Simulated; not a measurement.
**PtSb (SbPt-type): zero-pressure volume and bulk modulus with RPBE**

The task here is to estimate one member of a computed series from the others.

Method: DFT RPBE, scalar-relativistic, plane waves, PAW.

1 further run of the same task is left out (set aside as unsound or not needed). Runs told in other sessions of the task aren't counted.

### The starting structure

Symmetry: P6_3/mmc, No. 194, hexagonal system. Conventional cell: a = 4.108 Å, b = 4.108 Å, c = 5.531 Å, α = 90.00°, β = 90.00°, γ = 120.00°. Sb (site symmetry -6m2) has 6 Pt at 2.75 Å in its first shell of neighbours. Pt (site symmetry -3m) has 6 Sb at 2.75 Å and 2 Pt at 2.77 Å in its first shell of neighbours.

As a file:

```
CELL_PARAMETERS angstrom
4.10788 0.00000 0.00000
-2.05394 3.55753 0.00000
0.00000 0.00000 5.53108
ATOMIC_POSITIONS crystal
Sb 0.33333 0.66667 0.25000
Sb 0.66667 0.33333 0.75000
Pt 0.00000 0.00000 0.00000
Pt 0.00000 0.00000 0.50000
```

An earlier run on this cell at PBE gave 8.48 GPa at 20.208 Å³/atom (6×6×4 mesh), a metal on this mesh. The cell is compressed at this level.

Set-up of the first run:

input.yaml

```yaml
crystal:
  lattice:
    - [4.107882388, 0.0, 0.0]
    - [-2.053941194, 3.5575305037, 0.0]
    - [0.0, 0.0, 5.5310770239]
  atoms:
    - { symbol: Sb, position: [0.3333333333, 0.6666666667, 0.25] }
    - { symbol: Sb, position: [0.6666666667, 0.3333333333, 0.75] }
    - { symbol: Pt, position: [0.0, 0.0, 0.0] }
    - { symbol: Pt, position: [0.0, 0.0, 0.5] }
basis:
  ecutwfc: 420
  ecutrho_ratio: 4
kpoints:
  mp_grid: { grid: [6, 6, 4] }
hamiltonian:
  xc: rpbe
scf:
  occupations: { method: gaussian, width: 0.05 }
output:
  forces: true
  stress: true
  eigenvalues: true
relax:
  f_tol: 0.02
  max_steps: 40
  cell: { stress_tol: 0.2, fix: [volume] }
```

Command:

```console
$ dft run input.yaml --threads 4 --pin off --max-ram 8192MiB --backend cpu --events-out ev --progress --plain --runs-dir out
```

Among the steps run: At the given cell; Stepping to 21.696 Å³/atom; Stepping to 21.818 Å³/atom; Volume × 0.98 of the new zero; Volume × 1.02 of the new zero; Volume × 0.96 of the new zero; Volume × 1.04 of the new zero.

One of the session's tables, all rows but one given; the rest of the session is left out.

It belongs to the step «Energy and pressure against volume». 

```
volume (Å³/atom)  energy (meV/atom)  pressure (GPa)
          20.946              14.27            5.39
          21.382               3.47            2.55
          21.818               0.00            0.03
          22.255                  ?               ?
          22.691              11.86           -4.14
```

**Question.** Estimate the row for volume (Å³/atom) = 22.255.

Worked estimate for «energy (meV/atom)». A straight line through the neighbours (21.818, 0.00) and (22.691, 11.86) gives 0.00 + (11.86 − 0.00) × (22.255 − 21.818) / (22.691 − 21.818) = 5.94; a parabola fitted to 3 rows on both sides gives 2.80.

As computed: energy (meV/atom): 3.07; pressure (GPa): -2.19. In «energy (meV/atom)» the line misses by +2.87 and the parabola by -0.27.

Wall times with 4 atoms in the input, where recorded: RPBE fixed-volume relaxation (7 runs), 3 to 5.7 s each; PBE fixed-volume relaxation, 5.9 s. They ran on 4 threads of Arm Neoverse V1. This isn't a like-for-like benchmark. The hosts were shared, and the program was a development build.
